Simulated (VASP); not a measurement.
# HgSe (F-43m) in VASP: settings compared, part 2 of 2

VASP 6.6.1. Earlier steps stand in the parts before.

**3. Relaxation of cell and atoms, optPBE-vdW**

The input, INCAR:

```
PREC     = Accurate       # precision mode
ENCUT    = 600            # plane-wave cutoff, eV
EDIFF    = 1E-6           # SCF threshold, eV
ISMEAR   = -1             # smearing method
SIGMA    = 0.05           # smearing width, eV
LREAL    = False          # projectors in reciprocal space
LASPH    = True           # aspherical terms in the spheres
NELM     = 80             # most SCF steps
ALGO     = Normal         # electronic algorithm
ISIF     = 3              # what is computed and relaxed
LWAVE    = False          # write WAVECAR
LCHARG   = False          # write CHGCAR
GGA      = OR             # functional
LUSE_VDW = True         
AGGAC    = 0.0          
IBRION   = 2              # ionic algorithm
NSW      = 60             # ionic steps
EDIFFG   = -0.01          # ionic threshold
```

The input, KPOINTS:

```
regular mesh
0
Gamma
  8 8 8
```

The input, POSCAR:

```
HgSe
1.0
    0.0000000000      3.0390000000      3.0390000000
    3.0390000000      0.0000000000      3.0390000000
    3.0390000000      3.0390000000      0.0000000000
Hg Se
1 1
Direct
    0.0000000000      0.0000000000      0.0000000000
    0.7500000000      0.7500000000      0.7500000000
```

Potentials or basis: VASP PAW PBE potentials, release 64 (Hg, Se).

On the command line:

```
cat potpaw_PBE.64/Hg/POTCAR potpaw_PBE.64/Se/POTCAR > POTCAR
mpirun -np 1 vasp_std > vasp.out
```

OUTCAR:

```text
PREC = Accurate
   ENCUT = 600
   EDIFF = 1E-6
   ISMEAR = -1
   LREAL = False
   LASPH = True
   NELM = 80
   ISIF = 3
   GGA = OR
   IBRION = 2
   NSW = 60
   EDIFFG = -0.01

 ion  position               nearest neighbor table
   1  0.000  0.000  0.000-   2 2.63   2 2.63   2 2.63   2 2.63
   2  0.750  0.750  0.750-   1 2.63   1 2.63   1 2.63   1 2.63

  LATTYP: Found a face centered cubic cell.
 ALAT       =     6.0780000000

  Lattice vectors:

 A1 = (   0.0000000000,   3.0390000000,   3.0390000000)
 A2 = (   3.0390000000,   0.0000000000,   3.0390000000)
 A3 = (   3.0390000000,   3.0390000000,   0.0000000000)

Analysis of symmetry for initial positions (statically):
=====================================================================
 Subroutine PRICEL returns:
 Original cell was already a primitive cell.

 Routine SETGRP: Setting up the symmetry group for a
 face centered cubic supercell.

 Subroutine GETGRP returns: Found 24 space group operations
 (whereof 24 operations were pure point group operations)
 out of a pool of 48 trial point group operations.

The static configuration has the point symmetry T_d .

Analysis of symmetry for dynamics (positions and initial velocities):
=====================================================================
 Subroutine PRICEL returns:
 Original cell was already a primitive cell.

 Routine SETGRP: Setting up the symmetry group for a
 face centered cubic supercell.

 Subroutine GETGRP returns: Found 24 space group operations
 (whereof 24 operations were pure point group operations)
 out of a pool of 48 trial point group operations.

The dynamic configuration has the point symmetry T_d .

 Subroutine INISYM returns: Found 24 space group operations
 (whereof 24 operations are pure point group operations),
 and found     1 'primitive' translations

----------------------------------------------------------------------------------------

                                     Primitive cell

  volume of cell :      56.1335

  direct lattice vectors                    reciprocal lattice vectors
     0.000000000  3.039000000  3.039000000    -0.164527805  0.164527805  0.164527805
     3.039000000  0.000000000  3.039000000     0.164527805 -0.164527805  0.164527805
     3.039000000  3.039000000  0.000000000     0.164527805  0.164527805 -0.164527805

  length of vectors
     4.297795016  4.297795016  4.297795016     0.284970518  0.284970518  0.284970518

  position of ions in fractional coordinates (direct lattice)
     0.000000000  0.000000000  0.000000000
     0.750000000  0.750000000  0.750000000

  ion indices of the primitive-cell ions
   primitive index   ion index
                 1           1
                 2           2

----------------------------------------------------------------------------------------

 KPOINTS: regular mesh

Automatic generation of k-mesh.
 Grid dimensions read from file:
 generate k-points for:    8    8    8

 Generating k-lattice:

  Cartesian coordinates                     Fractional coordinates (reciprocal lattice)
    -0.020565976  0.020565976  0.020565976     0.125000000  0.000000000  0.000000000
     0.020565976 -0.020565976  0.020565976     0.000000000  0.125000000  0.000000000
[... 52 lines left out ...]
   ISPIN  =      1    spin polarized calculation?
   LNONCOLLINEAR =      F non collinear calculations
   LSORBIT =      F    spin-orbit coupling
   LASPH  =      T    aspherical Exc in radial PAW
   ENCUT  =  600.0 eV  44.10 Ry    6.64 a.u.   8.58  8.58  8.58*2*pi/ulx,y,z
   NELM   =     80;   NELMIN=  2; NELMDL= -5     # of ELM steps
   EDIFF  = 0.1E-05   stopping-criterion for ELM
   LREAL  =      F    real-space projection
   EDIFFG = -.1E-01   stopping-criterion for IOM
   NSW    =     60    number of steps for IOM
   IBRION =      2    ionic relax: 0-MD 1-quasi-New 2-CG
   NFREE  =      1    steps in history (QN), initial steepest desc. (CG)
   ISIF   =      3    stress and relaxation
   ISYM   =      2    0-nonsym 1-usesym 2-fastsym
   POTIM  = 0.5000    time-step for ionic-motion
   TEBEG  =    0.0;   TEEND  =   0.0 temperature during run
   PSTRESS=    0.0 pullay stress
   NELECT =      18.0000    total number of electrons
   NUPDOWN=      -1.0000    fix difference up-down
   EMIN   =  10.00;   EMAX   =-10.00  energy-range for DOS
   EFERMI =   0.00;   METHOD = LEGACY
   ISMEAR =    -1;   SIGMA  =   0.05  broadening in eV -4-tet -1-fermi 0-gaus
   EFERMI_NEDOS =   21; number of points for ismear=-14 and -15
   IALGO  =     38    algorithm
   IMIX   =      4    mixing-type and parameters
     AMIX     =   0.40;   BMIX     =  1.00
     AMIX_MAG =   1.60;   BMIX_MAG =  1.00
  volume/ion in A,a.u.               =      28.07       189.40
  Fermi-wavevector in a.u.,A,eV,Ry     =   1.120534  2.117502 17.083421  1.255596
  Thomas-Fermi vector in A             =   2.257181
   LORBIT       =      0    0 simple, 1 ext, 2 COOP (PROOUT), +10 PAW based schemes
   GGA     = OR    functional components
   LHFCALC =     F    Hartree Fock is set to
   AEXX    =    0.0000 exact exchange contribution
   IVDW_NL    =     1    kernel type
   BPARAM     = 6.3000
   IVDW    =     0    specifies the selected vdW correction
   LEPSILON=     F    determine dielectric tensor
   LRPA    =     F    only Hartree local field effects (RPA)
 conjugate gradient relaxation of ions
 non-spin polarized calculation
  energy-cutoff  :      600.00
  volume of cell :       56.13
 maximum number of plane-waves:      1895
 NGX is ok and might be reduce to    36
   NGX = 17   NGY = 17   NGZ = 17

--------------------------------------- Ionic step        1  -------------------------------------------

 number of electron      17.9999998 magnetization

 Free energy of the ion-electron system (eV)
  ---------------------------------------------------
  ext. energy  EPLUGINS =         0.00000000
  ---------------------------------------------------
  free energy    TOTEN  =         0.70181097 eV

  energy without entropy =        0.70241467  energy(sigma->0) =        0.70211282

------------------------ aborting loop because EDIFF is reached ----------------------------------------

  FORCE on cell =-STRESS in cart. coord.  units (eV):
  Direction    XX          YY          ZZ          XY          YZ          ZX
  --------------------------------------------------------------------------------------
  -------------------------------------------------------------------------------------
  Total        2.0888979      2.0888979      2.0888979      0.0000000      0.0000000      0.0000000
  in kB       59.6218847     59.6218847     59.6218847      0.0000000      0.0000000      0.0000000
  external PRESSURE =      59.6218847 kB  Pullay stress =       0.0000000 kB
[... 63 lines left out ...]
--------------------------------------- Ionic step        3  -------------------------------------------

 number of electron      18.0000001 magnetization

 Free energy of the ion-electron system (eV)
  ---------------------------------------------------
  ext. energy  EPLUGINS =         0.00000000
  ---------------------------------------------------
  free energy    TOTEN  =         0.59406830 eV

  energy without entropy =        0.59476425  energy(sigma->0) =        0.59441628

 E-fermi :   0.7989     XC(G=0):  -8.6111

 val. band max:        0.7303594744   @ k =   0.0000   0.0000   0.0000
 cond. band min:       1.2440182941   @ k =   0.1250   0.0000   0.0000
 fundamental gap:      0.5136588198
 Fermi energy:         0.7988517677

 k-point     1 :       0.0000    0.0000    0.0000
  band No.  band energies     occupation
      1     -12.0491      2.00000
      2      -5.8617      2.00000
      3      -5.8617      2.00000
      4      -5.8617      2.00000
      5      -5.2992      2.00000
      6      -5.2992      2.00000
      7      -0.3997      2.00000
      8       0.7304      1.59471
      9       0.7304      1.59471
     10       0.7304      1.59471
     11       6.3413      0.00000
     12       6.3413      0.00000
     13       6.3413      0.00000
[... 354 lines left out ...]
  band No.  band energies     occupation
      1     -11.6235      2.00000
      2      -5.6820      2.00000
      3      -5.6427      2.00000
      4      -5.3307      2.00000
      5      -5.2811      2.00000
      6      -4.9887      2.00000
      7      -3.9292      2.00000
      8      -1.2304      2.00000
      9      -0.4842      2.00000
     10       3.1497      0.00000
     11       6.1250      0.00000
     12       6.8948      0.00000
     13       8.2810      0.00000

 [... further k-points ...]

------------------------ aborting loop because EDIFF is reached ----------------------------------------

  FORCE on cell =-STRESS in cart. coord.  units (eV):
  Direction    XX          YY          ZZ          XY          YZ          ZX
  --------------------------------------------------------------------------------------
  -------------------------------------------------------------------------------------
  Total        0.0044914      0.0044914      0.0044914      0.0000000      0.0000000      0.0000000
  in kB        0.1150271      0.1150271      0.1150271      0.0000000      0.0000000      0.0000000
  external PRESSURE =       0.1150271 kB  Pullay stress =       0.0000000 kB
[... 21 lines left out ...]
  energy  without entropy=        0.5947642544  energy(sigma->0) =        0.59441628

Total vdW correction in eV:      3.2882070

 reached required accuracy - stopping structural energy minimisation
```

It took 4.8 min on 1 thread of Intel Xeon Platinum 8259CL at 2.50GHz (Skylake/Cascade Lake), shared host; peak memory 0.47 GiB.

What came out:

```yaml
Free_energy: 0.5941 eV
Relaxed_volume: 31.28 Å³/atom
Relaxed_cell: a = 4.456 Å, b = 4.456 Å, c = 4.456 Å, α = 60.00°, β = 60.00°, γ = 60.00°
Space_group_after_relaxing_to_0.05_Å: F-43m (No. 216)
Energy_gained_by_relaxing: 53.9 meV/atom
Ionic_steps: 3
Pressure_after_relaxing: 0.0 GPa
Band_gap_on_the_k_mesh: none (metal or under the smearing width)
```

The path:
```csv
step,energy change (eV),largest force (eV/Å),pressure (GPa),volume (Å³)
1,0.0000,0.0000,5.96,56.13
2,-0.0962,0.0000,-1.44,65.05
3,-0.1077,0.0000,0.01,62.56
```

Final structure:
```cif
data_structure
_symmetry_space_group_name_H-M 'P 1'
_symmetry_Int_Tables_number 1
_cell_length_a 4.4559
_cell_length_b 4.4559
_cell_length_c 4.4559
_cell_angle_alpha 60.000
_cell_angle_beta 60.000
_cell_angle_gamma 60.000
_cell_volume 62.56
loop_
_atom_site_label
_atom_site_type_symbol
_atom_site_fract_x
_atom_site_fract_y
_atom_site_fract_z
_atom_site_occupancy
Hg1 Hg 0.00000 0.00000 0.00000 1
Se1 Se 0.75000 0.75000 0.75000 1
```

Levels at points of the mesh, in eV from the Fermi level:
```csv
k point,band 5,band 6,band 7,band 8,band 9,band 10,band 11,band 12,band 13
"(0.00, 0.00, 0.00)",-6.10,-6.10,-1.20,-0.07,-0.07,-0.07,5.54,5.54,5.54
"(0.50, 0.00, 0.00)",-6.06,-5.86,-4.87,-0.85,-0.85,0.98,6.21,6.21,6.63
"(0.50, 0.50, 0.00)",-6.01,-5.83,-4.65,-1.93,-1.93,2.55,3.14,8.13,9.22
```

Caveat: the PAW data sets were made with another functional, which shifts forces and pressure a little; the volume moved by +11 % from the deposited cell, more than functionals usually miss. The run has no spin-orbit coupling, so splittings on Hg are missing.

**4. Single point, PBEsol**

The input, INCAR:

```
SYSTEM = HgSe
PREC = Accurate ; ENCUT = 550
EDIFF = 1E-7 ; ISMEAR = 0
SIGMA = 0.05 ; LREAL = .FALSE.
LASPH = .TRUE. ; NELM = 80
ALGO = Normal ; ISIF = 2
LWAVE = .FALSE. ; LCHARG = .TRUE.
GGA = PS ; LELF = .TRUE.
LVHAR = .TRUE.
```

The input, KPOINTS:

```
regular mesh
0
G
  8 8 8
  0 0 0
```

Changes to POSCAR since step 3:

```diff
@@ -7,4 +7,4 @@
 1 1
-Direct
+Cartesian
     0.0000000000      0.0000000000      0.0000000000
-    0.7500000000      0.7500000000      0.7500000000
+    4.5585000000      4.5585000000      4.5585000000
```

Potentials or basis: VASP PAW PBE potentials, release 64 (Hg_sv_GW, Se_GW).

On the command line:

```
cat potpaw_PBE.64/Hg_sv_GW/POTCAR potpaw_PBE.64/Se_GW/POTCAR > POTCAR
mpirun -np 1 vasp_std > vasp.out
```

Wall time 59 s (1 thread of Intel Xeon Platinum 8375C at 2.90GHz (Ice Lake), shared host); peak memory 0.23 GiB.

It converged, with:

- Free energy: -4.8386 eV
- Pressure: 1.4 GPa
- Band gap on the k mesh: none (metal or under the smearing width)

Levels at points of the mesh, in eV from the Fermi level:
```
           k point  band 10  band 11  band 12  band 13  band 14  band 15  band 16  band 17
(0.00, 0.00, 0.00)    -6.44    -1.06    -0.02    -0.02    -0.02     5.41     5.41     5.41
(0.50, 0.00, 0.00)    -6.12    -5.60    -1.00    -1.00     1.01     6.17     6.17     6.85
(0.50, 0.50, 0.00)    -6.08    -5.15    -2.35    -2.35     2.71     2.85     8.29     9.77
```

Caveat: the PAW data sets were made with another functional, which shifts forces and pressure a little. The run has no spin-orbit coupling, so splittings on Hg are missing.

**5. Single point, PBEsol**

The input, run.py:

```python
from ase.calculators.vasp import Vasp
from ase.dft.bandgap import bandgap
from ase.io import read

atoms = read('HgSe.cif')
calc = Vasp(
    directory='calc',
    xc='pbesol',
    pp='PBE',
    setups='gw',
    prec='Accurate',
    encut=550,
    ediff=1e-06,
    ismear=0,
    sigma=0.05,
    lreal=False,
    lasph=True,
    nelm=60,
    algo='Normal',
    isif=2,
    lwave=False,
    lcharg=False,
    kpts=[8, 8, 8],
    gamma=True,
    nbands=20,
)
atoms.calc = calc

print('energy (eV):', atoms.get_potential_energy())
print('free energy (eV):', atoms.get_potential_energy(force_consistent=True))
print('forces (eV/A):')
print(atoms.get_forces())
print('stress (eV/A^3, Voigt):', atoms.get_stress())
print('Fermi level (eV):', calc.get_fermi_level())
gap, top, bottom = bandgap(calc)
print('band gap (eV):', gap, 'from (spin, k, band)', top, 'to', bottom)
```

The input, HgSe.cif:

```cif
data_HgSe
_cell_length_a 4.29779502
_cell_length_b 4.29779502
_cell_length_c 4.29779502
_cell_angle_alpha 60.00000000
_cell_angle_beta 60.00000000
_cell_angle_gamma 60.00000000
_space_group_name_H-M_alt 'P1'
_space_group_name_Hall 'P 1'
_space_group_IT_number 1
loop_
_space_group_symop_operation_xyz
'x,y,z'
loop_
_atom_site_label
_atom_site_type_symbol
_atom_site_symmetry_multiplicity
_atom_site_Wyckoff_symbol
_atom_site_fract_x
_atom_site_fract_y
_atom_site_fract_z
_atom_site_occupancy
Hg1 Hg 1 a 0.0000000000 0.0000000000 0.0000000000 1
Se1 Se 1 a 0.7500000000 0.7500000000 0.7500000000 1
```

On the command line:

```
python run.py
```

It took 69 s on 1 thread of Intel Xeon Platinum 8375C at 2.90GHz (Ice Lake), shared host; peak memory 0.23 GiB.

The run converged. Its results:

```
Free energy            : -4.8386 eV
Pressure               : 1.4 GPa
Band gap on the k mesh : none (metal or under the smearing width)
```

Levels at points of the mesh, in eV from the Fermi level:
| k point | band 9 | band 10 | band 11 | band 12 | band 13 | band 14 | band 15 | band 16 | band 17 | band 18 |
| --- | --- | --- | --- | --- | --- | --- | --- | --- | --- | --- |
| (0.00, 0.00, 0.00) | -6.44 | -6.44 | -1.06 | -0.02 | -0.02 | -0.02 | 5.41 | 5.41 | 5.41 | 8.29 |
| (0.50, 0.00, 0.00) | -6.39 | -6.12 | -5.60 | -1.00 | -1.00 | 1.01 | 6.17 | 6.17 | 6.85 | 9.02 |
| (0.50, 0.50, 0.00) | -6.33 | -6.08 | -5.15 | -2.35 | -2.35 | 2.71 | 2.85 | 8.29 | 9.77 | 9.77 |

Caveat: the PAW data sets were made with another functional, which shifts forces and pressure a little. The run has no spin-orbit coupling, so splittings on Hg are missing.

**6. Relaxation of cell and atoms, PW91+D4, spin-orbit coupling, no magnetisation**

The input, INCAR:

```
SYSTEM = HgSe
PREC = Accurate
ENCUT = 600
EDIFF = 1E-7
ISMEAR = 0
SIGMA = 0.1
LREAL = .False.
LASPH = .True.
NELM = 60
ALGO = Normal
ISIF = 3
LWAVE = .False.
LCHARG = .False.
MAGMOM = 0 0 0 0 0 0
LORBIT = 11
LSORBIT = .True.
GGA_COMPAT = .False.
GGA = 91
IVDW = 13
VDW_S6 = 1.0
VDW_S8 = 0.77283111
VDW_A1 = 0.39581542
VDW_A2 = 4.93405761
IBRION = 2
NSW = 40
EDIFFG = -0.01
```

The input, KPOINTS:

```
regular mesh
0
Monkhorst
  6 6 6
  0 0 0
```

Changes to POSCAR since step 4:

```diff
@@ -7,4 +7,4 @@
 1 1
-Cartesian
+Direct
     0.0000000000      0.0000000000      0.0000000000
-    4.5585000000      4.5585000000      4.5585000000
+    0.7500000000      0.7500000000      0.7500000000
```

Potentials or basis: VASP PAW PBE potentials, release 64 (Hg, Se).

On the command line:

```
cat potpaw_PBE.64/Hg/POTCAR potpaw_PBE.64/Se/POTCAR > POTCAR
mpirun -np 1 vasp_ncl > vasp.out
```

Wall time 10 min (1 thread of Intel Xeon Platinum 8488C (Sapphire Rapids), shared host); peak memory 0.49 GiB.

It converged, with:

| Item | Value |
| --- | --- |
| Free energy | -4.9782 eV |
| Relaxed volume | 29.62 Å³/atom |
| Relaxed cell | a = 4.376 Å, b = 4.376 Å, c = 4.376 Å, α = 60.00°, β = 60.00°, γ = 60.00° |
| Space group after relaxing (to 0.05 Å) | F-43m (No. 216) |
| Energy gained by relaxing | 14.0 meV/atom |
| Ionic steps | 3 |
| Pressure after relaxing | 0.0 GPa |
| Valence electrons inside the program's atomic spheres | Hg 10.49; Se 3.78 |
| Dispersion energy per atom | -0.271 eV |

Step by step:
| step | energy change (eV) | largest force (eV/Å) | pressure (GPa) | volume (Å³) |
| --- | --- | --- | --- | --- |
| 1 | 0.0000 | 0.0000 | 3.04 | 56.13 |
| 2 | -0.0237 | 0.0000 | -1.02 | 60.57 |
| 3 | -0.0280 | 0.0000 | 0.01 | 59.24 |

Final structure:
```
Hg Se
1.0
     0.00000    3.09412    3.09412
     3.09412    0.00000    3.09412
     3.09412    3.09412    0.00000
Hg Se
1 1
Direct
  0.00000 0.00000 0.00000
  0.75000 0.75000 0.75000
```

Caveat: the PAW data sets were made with another functional, which shifts forces and pressure a little.

**7. The reference run**

An earlier run on the cell as given: functional PBEsol; potentials or basis VASP PAW PBE potentials, release 64 (Hg, Se); cutoff 520 eV; k mesh 8 × 8 × 8; occupations fermi-dirac, width 0.05 eV; no spin polarisation.

* Pressure: 1.8 GPa
* Band gap on the k mesh: none (metal or under the smearing width)

**8. Summary**

```csv
task,level,potentials or basis,spin,cell,k mesh,cutoff (eV),smearing,monkhorst-Pack mesh,ladder,other keys,gap on the mesh (eV),pressure (GPa),relaxed volume (Å³/atom)
relaxation of cell and atoms,vdW-DF,"VASP PAW PBE potentials, release 64 (Hg, Se)",off,relaxed,8 × 8 × 8,600,fermi-dirac 0.05 eV,-,-,-,none,0.0,32.83
relaxation of cell and atoms,optPBE-vdW,"VASP PAW PBE potentials, release 64 (Hg, Se)",off,relaxed,8 × 8 × 8,600,fermi-dirac 0.05 eV,-,-,-,none,0.0,31.28
single point,PBEsol,"VASP PAW PBE potentials, release 64 (Hg_sv_GW, Se_GW)",off,as given,8 × 8 × 8,550,gaussian 0.05 eV,-,-,-,none,1.4,-
relaxation of cell and atoms,PW91+D4,"VASP PAW PBE potentials, release 64 (Hg, Se)","SOC, no magnetisation",relaxed,6 × 6 × 6,600,gaussian 0.1 eV,yes,-,shifted = yes; ISMEAR = 0; SIGMA = 0.1,-,0.0,29.62
single point,PBEsol,"VASP PAW PBE potentials, release 64 (Hg, Se)",off,as given,8 × 8 × 8,520,fermi-dirac 0.05 eV,-,free,-,none,1.8,-
```

Caveats: the PAW data sets were made with another functional, which shifts forces and pressure a little; the volume moved by over 15 % at a fixed basis, so the end points are rough (some runs); the volume moved by +17 % from the deposited cell, more than functionals usually miss (some runs); the volume moved by +11 % from the deposited cell, more than functionals usually miss (some runs).

Total energies depend on the potentials used, so only differences within one code and one set of settings carry meaning.
